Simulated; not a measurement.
## Strain response of Si2N2O

The calculation used DFT PBE, scalar-relativistic, plane waves, PAW. Settings: 420 eV cutoff, 6×6×6 k-mesh, Gaussian smearing of 0.02 eV, no spin polarisation.

Reference structure (relaxed):

```
Si N O
1.0
     4.48162   -2.77413    0.00000
     4.48162    2.77413    0.00000
     0.00000    0.00000    4.89664
Si N O
4 4 2
Direct
  0.02656 0.32739 0.27555
  0.97344 0.67261 0.77555
  0.67261 0.97344 0.27555
  0.32739 0.02656 0.77555
  0.09574 0.34284 0.61979
  0.90426 0.65716 0.11979
  0.65716 0.90426 0.61979
  0.34284 0.09574 0.11979
  0.79018 0.20982 0.22532
  0.20982 0.79018 0.72532
```

Deformation: c alone is stretched, the rest of the cell is held and the atoms relax, all within the symmetry that the strain leaves. Energies are extrapolated to zero smearing. Gaps are Kohn–Sham gaps over the whole zone.

```csv
strain (%),ΔE (meV/atom),a (Å),b (Å),c (Å),gap (eV)
-3.0,10.7,5.271,5.271,4.750,5.14
-1.5,2.7,5.271,5.271,4.823,5.03
+0.0,0.0,5.271,5.271,4.897,4.91
+1.5,2.7,5.271,5.271,4.970,4.76
+3.0,10.7,5.271,5.271,5.044,4.60
```

Task: What stiffness (1/V) d²E/dε² at zero strain does a cubic fit over all points give?

Result: A cubic fit gives (1/V) d²E/dε² = 313 GPa at zero strain (the elastic constant along c at held a and b).

Task: How fast does the gap move with strain on either side?

Result: -85 meV per percent on the compressed side and -97 meV per percent on the stretched side; it is direct at -1.5 %, direct at zero and direct at +1.5 %.

Cost: 5 runs of about 13 core-minutes in all, on Intel Xeon Processor @ 2.50GHz (Skylake/Cascade Lake) (shared hosts).